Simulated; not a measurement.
**Si2Mo: stiffness from a series of strains**

```
CELL_PARAMETERS angstrom
-1.60000 1.60000 3.93050
1.60000 -1.60000 3.93050
1.60000 1.60000 -3.93050
ATOMIC_POSITIONS crystal
Si 0.33300 0.33300 0.00000
Si 0.66700 0.66700 0.00000
Mo 0.00000 0.00000 0.00000
```

Atom numbers follow the list: Si1, Si2, Mo3.

The cell is COD entry 1010282, as deposited and not checked against the literature; nothing was relaxed. It is an old determination, and later ones may differ.

All numbers below come from DFT, PBE, all-electron LAPW, scalar-relativistic.

Numerical set-up: a Γ-centred 12×12×16 k mesh, Fermi–Dirac smearing of 0.03 eV, basis error target 1 meV/atom, no spin polarisation; this mesh doesn't keep the crystal's whole symmetry, which leaves small spurious terms.

The strain is applied along the Cartesian axes of the cell as listed (the other components stay zero). Fractional coordinates are held (clamped ions).

σ is the change of stress from the unstrained cell, whose pressure is 2.26 GPa (positive in compression); in σ tension is positive, so slopes are stress–strain coefficients at that pressure. In a metal the k mesh adds noise.

Only quantities that a quadratic follows smoothly over the whole series are listed; rougher ones are left out.

```csv
εzz,σzz (GPa),σxx (GPa)
-0.0300,-17.60,-3.17
-0.0200,-11.23,-2.06
0.0000,0.00,0.00
0.0100,4.94,0.95
0.0200,9.45,1.86
0.0300,13.57,2.72
```

(1) Fit the series and read off the stiffness at zero strain.

(2) One run, at εzz = -0.0100, is withheld. Predict its row.

## Answers

(1) Least-squares fits y = p0 + p1 x + p2 x² to the rows give σzz (GPa): p1 = 519, p2 = -2200; σxx (GPa): p1 = 98.1, p2 = -250. So C33 = 519 GPa and C13 = 98 GPa, for these axes.

(2) The fits give -5.42, -1.01; the run gave -5.38, -1.00.

Timing: 7 timed runs behind this (inputs of 3 atoms) needed 85 s to 2.3 min of wall time each (median 94 s), on one thread of Intel Xeon 6975P-C (Granite Rapids) or Intel Xeon Platinum 8488C (Sapphire Rapids), where recorded. Launch command of the longest: `dft run input.yaml --threads 1 --pin off --max-ram 6144MiB --backend cpu --events-out ev --progress --plain --runs-dir out`. Some hosts were shared, so the times are rough. The program was a development build.
